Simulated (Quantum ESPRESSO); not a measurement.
A run of Quantum ESPRESSO 7.5 is set up as follows.

The input pw.in:

```
&CONTROL
  calculation = 'scf'
  prefix = 'pwscf'
  outdir = './tmp'
  pseudo_dir = './pseudo'
  tprnfor = .true.
  disk_io = 'nowf'
/
&SYSTEM
  ibrav = 0
  nat = 3
  ntyp = 2
  ecutwfc = 65
  nbnd = 23
  input_dft = 'XC-000I-000I-000I-000I-000I-660L'
  occupations = 'fixed'
  nqx1 = 4
  nqx2 = 4
  nqx3 = 2
  ecutfock = 130
  nosym = .true.
/
&ELECTRONS
  conv_thr = 1d-07
  electron_maxstep = 120
  mixing_beta = 0.5
  adaptive_thr = .true.
/
ATOMIC_SPECIES
Hf   178.4900 Hf_ONCV_PBE-1.2.upf
S     32.0600 S_ONCV_PBE-1.2.upf
CELL_PARAMETERS bohr
   6.8779684858    0.0000000000    0.0000000000
  -3.4389842429    5.9564954351    0.0000000000
   0.0000000000    0.0000000000   11.4433545989
ATOMIC_POSITIONS bohr
Hf     0.0000000000    0.0000000000    0.0000000000
S     -0.0000000003    3.9709969569    2.7011803942
S      3.4389842432    1.9854984782    8.7421742047
K_POINTS automatic
4 4 2 0 0 0
```

Potentials or basis: SG15 PBE 1.2.

Command:

```console
$ OMP_NUM_THREADS=1 mpirun -n 2 pw.x -nk 2 -in pw.in > pw.out
```

Problem. Predict the band gap on the k mesh.

Solution. 2.48 eV, indirect (least direct gap 3.23 eV).

Caveat: the k mesh is coarse (spacing up to 0.52 Å⁻¹), so the values aren't converged, least of all with exact exchange; the mesh is coarse for exact exchange, which widens gaps; spin-orbit coupling is left out, which moves the levels of the heavy elements. A k mesh can miss the band edges.

The r2SCAN0 single point behind this (3 atoms in its input) took 15 min of wall time on 2 MPI ranks of Arm Neoverse V2. The host was shared with other jobs.
